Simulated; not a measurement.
Crystal: IrO2.

```
Ir O
1.0
     4.90337    0.00000    0.00000
     0.00000    4.90337    0.00000
     0.00000    0.00000    4.90337
Ir O
4 8
Direct
  0.00000 0.00000 0.00000
  0.00000 0.50000 0.50000
  0.50000 0.00000 0.50000
  0.50000 0.50000 0.00000
  0.34987 0.34987 0.34987
  0.65013 0.84987 0.15013
  0.15013 0.65013 0.84987
  0.84987 0.15013 0.65013
  0.65013 0.65013 0.65013
  0.34987 0.15013 0.84987
  0.84987 0.34987 0.15013
  0.15013 0.84987 0.34987
```

Measurements of this composition are mostly on another form, of space group No. 136.

Base run:

```yaml
Program: an electronic-structure code
Functional: PBEsol
Potentials_or_basis: built-in PAW
Cutoff: "420 eV (not typed: the program's choice for these potentials)"
k_mesh: 5 × 5 × 5
Occupations: fermi-dirac, width 0.05 eV
Spin: no spin polarisation
Hubbard_terms: Ir d U = 8 eV
```

Its results: band gap on the k mesh none (metal or under the smearing width); pressure -0.4 GPa; largest force 0.328 eV/Å.

Problem. The run is repeated on the same cell with these changes: hubbard terms from Ir d U = 8 eV to Ir d U = 4 eV. What comes out?

Solution. Band gap on the k mesh none (metal or under the smearing width); pressure -5.8 GPa; largest force 0.076 eV/Å.

Caveats: U without spin polarisation on a metal has little footing; the PAW data sets come from PBE, with cores solved anew for the run's functional, which leaves a small shift of forces and pressure.

Run times: two timed runs behind this (PBEsol+U single point; inputs of 12 atoms) took 2.9 s of wall time each, on 4 threads of Arm Neoverse V1. Launch command: `dft run input.yaml --threads 4 --pin off --max-ram 11264MiB --backend cpu --events-out ev --progress --plain --runs-dir out`. The hosts were shared, and the program was a development build.
